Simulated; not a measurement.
# SbS: energy from the work of forces and stress

```
CELL_PARAMETERS angstrom
3.86944 0.00000 0.00000
0.05082 5.00763 0.00000
0.37268 1.09611 10.29758
ATOMIC_POSITIONS crystal
Sb 0.26907 0.80763 0.42131
Sb 0.73093 0.19237 0.57869
S 0.76149 0.42451 0.36166
S 0.23851 0.57549 0.63834
```

Level of theory: DFT PBE, scalar-relativistic, plane waves, PAW.

Cutoff 420 eV; k points 12×8×4 on the computed 4-atom cell (Γ-centred); Gaussian smearing, width 0.10 eV; no spin polarisation.

At the start the stress (GPa, compression positive, xx yy zz yz xz xy) is 0.04 -0.11 -0.17 -0.17 0.00 -0.15 and the forces (eV/Å) are Sb1 (-0.08, 0.03, -0.01); Sb2 (0.08, -0.03, 0.01); S3 (0.05, 0.05, 0.08); S4 (-0.05, -0.05, -0.08). Each variant moves atoms by u and then strains the cell by ε, so an atom ends at (r + u)(1 + ε); shears are tensor components, each standing twice in ε. The starting volume is 199.53 Å³.

Variant 1: strain (xx yy zz yz xz xy, %) -0.30 1.09 -2.61 -0.61 -1.11 0.24, moves (Å) Sb1 (0.009, 0.019, -0.066); Sb2 (0.076, 0.006, 0.083); S3 (-0.041, -0.106, 0.011); S4 (-0.045, 0.082, -0.029). There the stress is -0.71 -1.21 0.71 -0.46 0.15 -0.10 GPa and the forces (eV/Å) are Sb1 (-0.07, -0.23, -0.17); Sb2 (-0.03, 0.22, -0.03); S3 (-0.01, 0.35, -0.17); S4 (0.10, -0.35, 0.38).

Variant 2: strain (xx yy zz yz xz xy, %) 2.31 -0.37 2.95 -1.08 0.35 -0.95, moves (Å) Sb1 (-0.015, 0.021, 0.321); Sb2 (0.015, -0.021, -0.321); S3 (-0.003, -0.086, -0.119); S4 (0.003, 0.086, 0.119). There the stress is 0.71 1.85 3.46 -2.65 0.07 0.35 GPa and the forces (eV/Å) are Sb1 (-0.19, 0.15, -1.76); Sb2 (0.19, -0.15, 1.76); S3 (0.03, 1.03, -0.85); S4 (-0.03, -1.03, 0.85).

**Question.** Estimate each change of free energy from forces and stresses by the trapezoid rule along the path (r + tu)(1 + tε), t from 0 to 1, and compare with the computed change.

**Answer.** The derivative of the energy along the path is −F·u(1 + tε) for the atoms and −V σ(1 + tε)⁻¹ : ε for the cell, with F, σ and V taken at t (σ positive in compression; 1 eV/Å³ = 160.2 GPa). Averaging t = 0 and t = 1 gives, in meV per atom:
```tsv
variant	work on atoms	work on cell	sum	computed
1	10.1	3.6	13.7	14.3
2	143.5	-26.2	117.4	114.3
```

The rule is exact for a quadratic energy surface and overshoots a term ct³ by c/2, so the difference between the last two columns measures the net anharmonic part along the path (terms of opposite sign can cancel, and the finite basis adds a little): 3 to 4 % here.

 Each cell of SbS holds layers, and where no dispersion correction was added their binding is poorly described.

Time and hardware: 3 timed runs behind this (PBE single point; inputs of 4 atoms) needed 1.8 to 2.9 min of wall time each, on one thread (processor not recorded). Launch command: `dft run input.yaml --threads 1 --pin off --max-ram 1331MiB --backend cpu --events-out ev --progress --plain --runs-dir out`. The program was a development build.
